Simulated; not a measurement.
# Relaxing TiSb2

**The experiment.** The Crystallography Open Database holds a measured cell of tetragonal TiSb2 (space group I4/mcm) at 293 K (2007, doi:10.1021/ic070284p): a, c = 6.660, 5.818 Å, 21.50 Å³/atom.

“Weyl Semimetallic Phase in High Pressure CrSb2 and Structural Compression Studies of its High Pressure Polymorphs”, 2024, arxiv:2407.17136 quotes, for a bulk crystal of TiSb2: bulk modulus 91 GPa.

The computed numbers are results of PBE, scalar-relativistic (no spin polarisation) in a plane-wave PAW code at 420 eV, 6×6×6 k-mesh, Gaussian smearing of 0.05 eV. The datasets are the program's generated set soft_2.

The chain of runs began from a measured cell (COD), expanded in volume.

Starting cell, 1 % over the database's volume:

```
CELL_PARAMETERS angstrom
-3.33745 3.33745 2.91320
3.33745 -3.33745 2.91320
3.33745 3.33745 -2.91320
ATOMIC_POSITIONS crystal
Ti 0.25000 0.25000 0.00000
Ti 0.75000 0.75000 0.00000
Sb 0.65159 0.15159 0.80318
Sb 0.15159 0.34841 0.50000
Sb 0.34841 0.84841 0.19682
Sb 0.84841 0.65159 0.50000
```

The runs in order:

| run | level | k-mesh | kind | V (Å³/atom) | P (GPa) | E − E(final) (meV/atom) | gap on the mesh (eV) |
| --- | --- | --- | --- | --- | --- | --- | --- |
| 1 | PBE | 6×6×6 | cell and atoms relaxed | 21.88 | 0.0 | 0.0 | metal |

The cell is relaxed to zero pressure at this level.

The final structure (symmetry read at 0.01 Å). The structure is tetragonal, space group I4/mcm (No. 140). The conventional cell has a = 6.740 Å, b = 6.740 Å, c = 5.778 Å, α = 90.00°, β = 90.00°, γ = 90.00°. Around Ti (site symmetry 422) lie 2 Ti at 2.89 Å and 8 Sb at 2.94 Å. Sb (site symmetry m2m) is surrounded by 1 Sb at 2.91 Å and 4 Ti at 2.94 Å. (Neighbours are counted to 15 % beyond the shortest distance.)

```tsv
atom	site	symmetry	x	y	z
Ti	4a	422	0.0000	0.0000	0.2500
Sb	8h	m.2m	0.1526	0.6526	0.0000
```

At the final geometry the gap, band path included, is zero (metallic). The equation of state gives B0 = 88 GPa and B0′ = 4.8. Against the elements' standard states, run alike and uncorrected, the formation energy is -0.39 eV/atom. The runs in the table took roughly 0.6 core-minutes.

**Against experiment.** PBE gives 6.740, 5.778 Å and 21.88 Å³/atom, +1.7 % in volume (+0.6 % in length) from the database's cell. The axes miss by +1.2 %, −0.7 %, so errors cancel in the volume. PBE usually overestimates volumes by a few per cent. A measured bulk modulus of TiSb2 is 91 GPa (quoted in “Weyl Semimetallic Phase in High Pressure CrSb2 and Structural Compression Studies of its High Pressure Polymorphs”, 2024, arxiv:2407.17136); the calculated 88 GPa misses it by -3.3 %. Bulk moduli follow the volume steeply: with B0′ near 4, a cell 1 % too large is about 4 % too soft, and one too small too stiff.

No spin–orbit coupling, a notable omission for heavy elements.

Hardware for the timed runs behind this: 4 threads of Intel Xeon 6975P-C (Granite Rapids). The hosts were shared, and the program was a development build.
